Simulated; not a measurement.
## Convergence of NbAs2 with the k-point mesh

Theory: DFT PBEsol, scalar-relativistic, plane waves, PAW.

```yaml
crystal:
  lattice:
    - [4.62007, -1.68748, 0.02230]
    - [4.63793, 1.73689, 0.04094]
    - [-3.74583, 0.01717, 6.72610]
  atoms:
    - { symbol: Nb, position: [0.82867, 0.83082, 0.30066] }
    - { symbol: Nb, position: [0.15412, 0.11459, 0.67106] }
    - { symbol: As, position: [0.07794, 0.22207, 0.03517] }
    - { symbol: As, position: [0.82057, 0.89548, 0.96386] }
    - { symbol: As, position: [0.58325, 0.57091, 0.36769] }
    - { symbol: As, position: [0.42535, 0.38182, 0.63751] }
```

```json
{
 "plane-wave cutoff": "420 eV",
 "occupation rule": "Gaussian smearing, 0.1 eV",
 "spin treatment": "unpolarised"
}
```

The atoms stay fixed while the k-point mesh is varied. ΔE is the energy extrapolated to zero smearing, less that of the reference run (10×10×4). The cell was strained and its atoms displaced at random, so that forces don't vanish. The meshes are Γ-centred. Pressure is positive in compression.

Times are rough; the reference took 89 s on 1 thread of Intel(R) Xeon(R) Platinum 8375C CPU @ 2.90GHz (Ice Lake), with other jobs on the host, peak memory 0.99 GiB.

One run gave ΔE = 12.7 meV/atom and P = -1.53 GPa. Which k-point mesh did it use, of 1×1×1, 2×2×1, 4×4×2, 6×6×4?

2×2×1. All runs:

```tsv
mesh	ΔE (meV/atom)	P (GPa)	largest change of a force component (eV/Å)	irreducible points	wall time (s)
1×1×1	994	5.80	2.897	1	1.4
2×2×1	12.7	-1.53	1.077	4	1.9
4×4×2	2.38	-0.13	0.231	20	8.1
6×6×4	0.35	-0.20	0.018	76	34
10×10×4	0.00	-0.21	0.000	204	89
```